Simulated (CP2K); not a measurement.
# SiF4 (P1) in CP2K: notebook

One crystal, SiF4, is run at these levels: PBE; tasks: atomic charges.

Program: CP2K 2026.2. These are calculated values, not measurements. Logs are shortened: lines on timing, memory, paths and dates and some standing lists are left out, and cuts for length are marked.

## Step 1: The cell of the first run

The typed cell holds 10 atoms: a = 4.685 Å, b = 4.685 Å, c = 7.651 Å, α = 90.00°, β = 90.00°, γ = 109.47°.

## Step 2: Atomic charges, PBE (atoms moved 0.5 Å in one direction)

File sif4_charges.inp:

```
&GLOBAL
  PROJECT sif4_charges
  RUN_TYPE ENERGY_FORCE
  PRINT_LEVEL LOW
&END GLOBAL
&FORCE_EVAL
  METHOD QS
  STRESS_TENSOR ANALYTICAL
  &DFT
    BASIS_SET_FILE_NAME BASIS_MOLOPT
    POTENTIAL_FILE_NAME GTH_POTENTIALS
    &MGRID
      CUTOFF 800
      REL_CUTOFF 60
      NGRIDS 4
    &END MGRID
    &QS
      METHOD GPW
      EPS_DEFAULT 1.0E-10
    &END QS
    &KPOINTS
      SCHEME MONKHORST-PACK 5 5 3
      GAMMA_CENTERED T
      SYMMETRY T
      SYMMETRY_BACKEND SPGLIB
    &END KPOINTS
    &SCF
      SCF_GUESS ATOMIC
      EPS_SCF 1.0E-6
      MAX_SCF 100
      ADDED_MOS 26
      CHOLESKY OFF
      EPS_EIGVAL 1.0E-7
      &DIAGONALIZATION ON
        ALGORITHM STANDARD
      &END DIAGONALIZATION
      &MIXING ON
        METHOD BROYDEN_MIXING
        ALPHA 0.4
        BETA 1.5
        NBUFFER 8
      &END MIXING
      &SMEAR ON
        METHOD FERMI_DIRAC
        ELECTRONIC_TEMPERATURE [K] 580.226
      &END SMEAR
    &END SCF
    &XC
      &XC_FUNCTIONAL
        &GGA_X_PBE
        &END GGA_X_PBE
        &GGA_C_PBE
        &END GGA_C_PBE
      &END XC_FUNCTIONAL
    &END XC
    &PRINT
      &KPOINTS ON
      &END KPOINTS
      &MULLIKEN ON
      &END MULLIKEN
      &MO ON
        ENERGIES T
        OCCUPATION_NUMBERS T
        &EACH
          QS_SCF 0
        &END EACH
        ADD_LAST NUMERIC
      &END MO
      &LOWDIN ON
      &END LOWDIN
      &HIRSHFELD ON
        SHAPE_FUNCTION DENSITY
      &END HIRSHFELD
      &VORONOI ON
        VORONOI_RADII COVALENT
      &END VORONOI
    &END PRINT
  &END DFT
  &SUBSYS
    &CELL
      ABC 4.6851974345 4.6851974345 7.6508953724
      ALPHA_BETA_GAMMA 90.0000000000 90.0000000000 109.4712206351
      PERIODIC XYZ
    &END CELL
    &COORD
      Si  4.3283776236 0.0032433632 7.4701493960
      Si  1.2049126673 2.2118666146 3.6447017098
      F   0.6264408979 0.7589555687 1.3611404982
      F   2.1881733760 2.9675788201 5.1865881844
      F   1.6009619642 4.4164356730 0.0451864941
      F   0.0392294861 2.2078124216 3.8706341803
      F   2.1881733760 2.9675788201 2.5546801763
      F   0.6264408979 0.7589555687 6.3801278625
      F   -0.9352915803 2.8969028761 0.0451864941
      F   2.1881733760 0.6882796247 3.8706341803
    &END COORD
    &KIND Si
      BASIS_SET DZVP-MOLOPT-SR-GTH-q4
      POTENTIAL GTH-PBE-q4
    &END KIND
    &KIND F
      BASIS_SET DZVP-MOLOPT-SR-GTH-q7
      POTENTIAL GTH-PBE-q7
    &END KIND
    &PRINT
      &ATOMIC_COORDINATES ON
      &END ATOMIC_COORDINATES
      &CELL ON
      &END CELL
      &SYMMETRY ON
      &END SYMMETRY
    &END PRINT
  &END SUBSYS
  &PRINT
    &FORCES ON
    &END FORCES
    &STRESS_TENSOR ON
    &END STRESS_TENSOR
  &END PRINT
&END FORCE_EVAL
```

Potentials or basis: GTH_POTENTIALS Si GTH-PBE-q4, F GTH-PBE-q7; DZVP-MOLOPT-SR-GTH basis.

Run with:

```sh
OMP_NUM_THREADS=2 cp2k.psmp -i sif4_charges.inp -o sif4_charges.out
```

sif4_charges.out:

```text

 CP2K| version string:                                       CP2K version 2026.2
 CP2K| Input file name                                          sif4_charges.inp

 GLOBAL| Force Environment number                                              1
 GLOBAL| Basis set file name                                        BASIS_MOLOPT
 GLOBAL| Potential file name                                      GTH_POTENTIALS
 GLOBAL| MM Potential file name                                     MM_POTENTIAL
 GLOBAL| Coordinate file name                                      __STD_INPUT__
 GLOBAL| Method name                                                        CP2K
 GLOBAL| Project name                                               sif4_charges
 GLOBAL| Run type                                                   ENERGY_FORCE
 GLOBAL| FFT library                                                       FFTW3
 GLOBAL| Diagonalization library                                       ScaLAPACK
 GLOBAL| Cholesky decomposition library                                ScaLAPACK
 GLOBAL| DGEMM library                                                      BLAS
 GLOBAL| Direct generalized diagonalization requested                          F
 GLOBAL| Matrix multiplication library                                 ScaLAPACK
 GLOBAL| Global print level                                                  LOW
 GLOBAL| Total number of message passing processes                             1
 GLOBAL| Number of threads for this process                                    2
 GLOBAL| CPU model name                     Intel(R) Xeon(R) Processor @ 2.50GHz

 CELL| Volume [angstrom^3]:                                           158.340421
 CELL| Vector a [angstrom]:       4.685     0.000     0.000   |a| =     4.685197
 CELL| Vector b [angstrom]:      -1.562     4.417     0.000   |b| =     4.685197
 CELL| Vector c [angstrom]:       0.000     0.000     7.651   |c| =     7.650895
 CELL| Angle (b,c), alpha [degree]:                                    90.000000
 CELL| Angle (a,c), beta  [degree]:                                    90.000000
 CELL| Angle (a,b), gamma [degree]:                                   109.471221
 CELL| Numerically orthorhombic:                                              NO
 CELL| Periodicity                                                           XYZ

 CELL_REF| Volume [angstrom^3]:                                       158.340421
 CELL_REF| Vector a [angstrom     4.685     0.000     0.000   |a| =     4.685197
 CELL_REF| Vector b [angstrom    -1.562     4.417     0.000   |b| =     4.685197
 CELL_REF| Vector c [angstrom     0.000     0.000     7.651   |c| =     7.650895
 CELL_REF| Angle (b,c), alpha [degree]:                                90.000000
 CELL_REF| Angle (a,c), beta  [degree]:                                90.000000
 CELL_REF| Angle (a,b), gamma [degree]:                               109.471221
 CELL_REF| Numerically orthorhombic:                                          NO
 CELL_REF| Periodicity                                                       XYZ

 GENERATE|  Preliminary Number of Bonds generated:                             0
 GENERATE|  Achieved consistency in connectivity generation.

 *******************************************************************************
 *******************************************************************************
 **            Copyright (C) by CP2K developers group (2000-2026)             **
 *******************************************************************************

 TOTAL NUMBERS AND MAXIMUM NUMBERS

  Total number of            - Atomic kinds:                                   2
                             - Atoms:                                         10
                             - Shell sets:                                    10
                             - Shells:                                        50
                             - Primitive Cartesian functions:                 48
[... 34 lines left out ...]
       7     F        2          7.269235                             -0.269235
       8     F        2          7.269156                             -0.269156
       9     F        2          7.386170                             -0.386170
      10     F        2          7.386142                             -0.386142
 # Total charge                             64.000000                  0.000000

 !-----------------------------------------------------------------------------!

 !-----------------------------------------------------------------------------!
                           Hirshfeld Charges

  #Atom  Element  Kind  Ref Charge     Population                    Net charge
      1       Si     1       4.000          3.312                         0.688
      2       Si     1       4.000          3.312                         0.688
      3       F      2       7.000          7.281                        -0.281
      4       F      2       7.000          7.281                        -0.281
      5       F      2       7.000          7.041                        -0.041
      6       F      2       7.000          7.041                        -0.041
      7       F      2       7.000          7.147                        -0.147
      8       F      2       7.000          7.147                        -0.147
      9       F      2       7.000          7.219                        -0.219
     10       F      2       7.000          7.219                        -0.219

  Total Charge                                                           -0.000
 !-----------------------------------------------------------------------------!

 VORONOI| Collecting electron density from MPI ranks and sending to library...
 VORONOI| Voronoi integration finished.

 LOWDIN POPULATION ANALYSIS

 #  Atom  Element  Kind  Atomic population                           Net charge
       1     Si       1          4.422514                             -0.422514
       2     Si       1          4.422521                             -0.422521
       3     F        2          7.124946                             -0.124946
       4     F        2          7.124915                             -0.124915
       5     F        2          6.538500                              0.461500
       6     F        2          6.538492                              0.461508
       7     F        2          6.887112                              0.112888
       8     F        2          6.887085                              0.112915
       9     F        2          7.026959                             -0.026959
      10     F        2          7.026956                             -0.026956
 # Total charge                             64.000000                  0.000000

 ENERGY| Total FORCE_EVAL ( QS ) energy [hartree]           -201.692184213292819

 FORCES| Atomic forces [hartree/bohr]
 FORCES|   Atom     x               y               z               |f|
 FORCES|      1  9.98372373E-01 -1.70614539E-02 -1.16761127E-01   1.00532166E+00
 FORCES|      2  9.98371200E-01 -1.70575892E-02 -1.16776167E-01   1.00532218E+00
 FORCES|      3 -4.02226088E-02 -1.64576700E-02 -4.42236193E-02   6.20035617E-02
 FORCES|      4 -4.02500157E-02 -1.64413945E-02 -4.39507348E-02   6.18227330E-02
 FORCES|      5 -8.69995287E-01 -1.44312483E-03  1.58242207E-01   8.84270591E-01
 FORCES|      6 -8.69975472E-01 -1.45912200E-03  1.54126678E-01   8.83523901E-01
 FORCES|      7 -4.14775268E-02 -1.59789055E-02  1.81224893E-02   4.80014090E-02
 FORCES|      8 -4.15028845E-02 -1.59619424E-02  1.99653181E-02   4.87430709E-02
 FORCES|      9 -4.91286080E-02  5.32123159E-02 -1.22215677E-02   7.34475147E-02
 FORCES|     10 -4.91275433E-02  5.32081229E-02 -1.64080814E-02   7.42552691E-02
 FORCES| Sum    -4.93637241E-03  4.55923643E-03  1.15395579E-04
 FORCES| Total atomic force                                       6.72069382E-03

 STRESS| Analytical stress tensor [bar]
 STRESS|                        x                   y                   z
 STRESS|      x        9.25411610789E+05   1.69208623945E+04  -2.44005844586E+05
 STRESS|      y        1.69208623945E+04  -1.36580173862E+05  -2.01034443560E+04
 STRESS|      z       -2.44005844586E+05  -2.01034443560E+04  -9.21251875540E+04
 STRESS| 1/3 Trace                                             2.32235416458E+05
 STRESS| Determinant                                           1.95941733977E+16

 STRESS| Eigenvectors and eigenvalues of the analytical stress tensor [bar]
 STRESS|                        1                   2                   3
 STRESS| Eigenvalues  -1.59009805318E+05  -1.25575516382E+05   9.81291571073E+05
 STRESS|      x           0.169554408353     -0.144456601506      0.974876193621
 STRESS|      y           0.583762881453      0.811707712891      0.018747988469
 STRESS|      z           0.794022796175     -0.565917731756     -0.221957022955
```

Run time: 3.9 min. Hardware: 2 threads of Intel Xeon at 2.50GHz (Skylake/Cascade Lake), shared host; peak memory 0.87 GiB.

What came out:

* Free energy: -5488.3234 eV
* Pressure: 23.2 GPa
* Largest force: 51.696 eV/Å
* Band gap on the k mesh: 4.85 eV
* Mulliken charges: Si +1.14; F -0.48, -0.00, -0.27, -0.39 e
* Hirshfeld charges: Si +0.69; F -0.28, -0.04, -0.15, -0.22 e
* Voronoi charges: Si -0.61; F -0.44, +1.41, -0.07, -0.30 e

Forces on the atoms (eV/Å):
```
Si   51.338  -0.877  -6.004
Si   51.338  -0.877  -6.005
F    -2.068  -0.846  -2.274
F    -2.070  -0.845  -2.260
F   -44.737  -0.074   8.137
F   -44.736  -0.075   7.926
F    -2.133  -0.822   0.932
F    -2.134  -0.821   1.027
F    -2.526   2.736  -0.628
F    -2.526   2.736  -0.844
```

Caveat: Mulliken charges move with the basis; an odd mesh through Γ misses points on the zone boundary, where band edges often lie; the basis of atomic orbitals isn't converged, which shifts pressures, moduli and gaps; forces of over 1 eV/Å show positions far from the minimum, so gaps and moduli don't describe the material at rest.

[end of part 1 of 2]
